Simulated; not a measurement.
The system is YbP.

```xyz
2
Lattice="0.0000 2.7757 2.7757 2.7757 0.0000 2.7757 2.7757 2.7757 0.0000" Properties=species:S:1:pos:R:3 pbc="T T T"
Yb    2.7757    2.7757    2.7757
P     0.0000    0.0000    0.0000
```

* Program: an electronic-structure code
* Task: relaxation of cell and atoms
* Functional: revPBE
* Dispersion: D3(BJ)
* Potentials or basis: built-in PAW
* Cutoff: 420 eV (not typed: the program's choice for these potentials)
* k mesh: 8 × 8 × 8
* Occupations: fermi-dirac, width 0.05 eV
* Spin: collinear spin, ferromagnetic start
* Starting moments: [1.0, 0.0] μB

At the start: volume 21.39 Å³/atom.

Problem. How do energy, volume and symmetry change on relaxing?

Solution. It ends after 5 steps and the volume is 20.76 Å³/atom (-2.9 %); space group Fm-3m (No. 225, to 0.05 Å); moment 0.00 μB per cell.

Step by step:
```
step  energy change (eV)  largest force (eV/Å)  volume (Å³)
   1              0.0000                0.0000        42.77
   2             -0.0053                0.0000        40.76
   3             -0.0084                0.0000        41.55
   4             -0.0084                0.0000        41.52
   5             -0.0083                0.0000        41.52
```

Final structure:
```xyz
2
Lattice="0.0000 2.7483 2.7483 2.7483 0.0000 2.7483 2.7483 2.7483 0.0000" Properties=species:S:1:pos:R:3 pbc="T T T"
Yb    2.7483    2.7483    2.7483
P     0.0000    0.0000    0.0000
```

Caveat: the plane-wave basis is chosen anew once the cell has moved, so the energies of steps on either side of that aren't comparable; without U or exact exchange the f levels are misplaced, which can close gaps and shift moments and volumes; the PAW data sets come from PBE, with cores solved anew for the run's functional, which leaves a small shift of forces and pressure; the starting moments weren't kept.

The revPBE+D3(BJ) cell relaxation behind this (2 atoms in its input) took 12 s of wall time on 2 threads of Arm Neoverse V2, with a peak memory of 0.33 GiB. Command: `dft run input.yaml --threads 2 --pin off --max-ram 5632MiB --backend cpu --events-out ev --progress --plain --runs-dir out`. The host was shared, so the time is rough. The program was a development build.
